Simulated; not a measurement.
**YNi2P2: atomic charges with revPBE+U**

The system is YNi2P2.

```xyz
5
Lattice="-1.9295 1.9295 4.6660 1.9295 -1.9295 4.6660 1.9295 1.9295 -4.6660" Properties=species:S:1:pos:R:3 pbc="T T T"
Y     0.0000    0.0000    0.0000
Ni    1.9295    0.0000    2.3330
Ni    0.0000    1.9295    2.3330
P     0.0000    0.0000    5.8325
P     0.0000    0.0000    3.4995
```

| Item | Value |
| --- | --- |
| Program | unnamed code |
| Task | atomic charges |
| Functional | revPBE |
| Potentials or basis | built-in PAW |
| Cutoff | 420 eV (not typed: the program's choice for these potentials) |
| k mesh | 10 × 10 × 10 |
| Occupations | gaussian, width 0.05 eV |
| Spin | collinear spin, random start |
| Starting moments | [0.0, 1.07, -0.51, 0.0, 0.0] μB |
| Hubbard terms | Ni d U = 5 eV, Y d U = 5.3 eV |
| Hubbard projectors | ortho-atomic (the default) |
| Double counting | fll (the default) |

```yaml
Pressure: 12.5 GPa
Largest_force: 0.607 eV/Å
Band_gap_on_the_k_mesh: none (metal or under the smearing width)
Net_moment: 0.00 μB per cell
Absolute_moment: 0.00 μB per cell
Bader_charges: Y +1.96; Ni -0.20; P -0.78 e
```

Forces on the atoms (eV/Å):
```
Y    0.000  0.000  0.000
Ni   0.000  0.000  0.000
Ni   0.000  0.000  0.000
P    0.000  0.000 -0.607
P    0.000  0.000  0.607
```

Stress tensor (GPa, compression positive):
```
13.82  0.00  0.00
 0.00 13.82  0.00
 0.00  0.00  9.74
```

Levels at points of the mesh, in eV from the Fermi level:
Spin up:
```
              k point  band 26  band 27  band 28  band 29  band 30  band 31  band 32  band 33
   (0.00, 0.00, 0.00)    -2.12    -1.78    -0.33    -0.12    -0.12     2.94     3.11     3.52
  (0.00, 0.00, -0.50)    -2.62    -2.26    -1.52    -1.31     0.92     3.52     3.57     4.46
  (0.00, -0.50, 0.00)    -2.26    -1.34    -0.13     0.86     0.91     2.59     2.65     2.94
(-0.50, -0.50, -0.50)    -1.78    -1.15     0.43     1.42     1.89     1.89     2.24     2.89
```
Spin down:
```csv
k point,band 25,band 26,band 27,band 28,band 29,band 30,band 31,band 32,band 33,band 34
"(0.00, 0.00, 0.00)",-2.12,-2.12,-1.78,-0.33,-0.12,-0.12,2.94,3.11,3.52,3.74
"(0.00, 0.00, -0.50)",-2.64,-2.62,-2.26,-1.52,-1.31,0.92,3.52,3.57,4.46,4.80
"(0.00, -0.50, 0.00)",-3.10,-2.26,-1.34,-0.13,0.86,0.91,2.59,2.65,2.94,4.20
"(-0.50, -0.50, -0.50)",-2.04,-1.78,-1.15,0.43,1.42,1.89,1.89,2.24,2.89,3.86
```

Eigenvalues of the final occupation matrices:
```
  site  spin  trace               eigenvalues
site 1     1   0.97  0.14 0.17 0.19 0.23 0.23
site 1     2   0.97  0.14 0.17 0.19 0.23 0.23
site 2     1   4.55  0.89 0.90 0.90 0.92 0.95
site 2     2   4.55  0.89 0.90 0.90 0.92 0.95
site 3     1   4.55  0.89 0.90 0.90 0.92 0.95
site 3     2   4.55  0.89 0.90 0.90 0.92 0.95
```

Wall time 4 min on 2 threads of Arm Neoverse V2 (shared host), peak memory 2.2 GiB.

Caveat: the magnetic or orbital state may not be the lowest; the cell's inner coordinates are idealised or old, which leaves forces on the atoms; the PAW data sets come from PBE, with cores solved anew for the run's functional, which leaves a small shift of forces and pressure; the U is typed as a test and isn't derived for this compound; the starting moments weren't kept. The state reached can hang on the start; a lower one may exist.
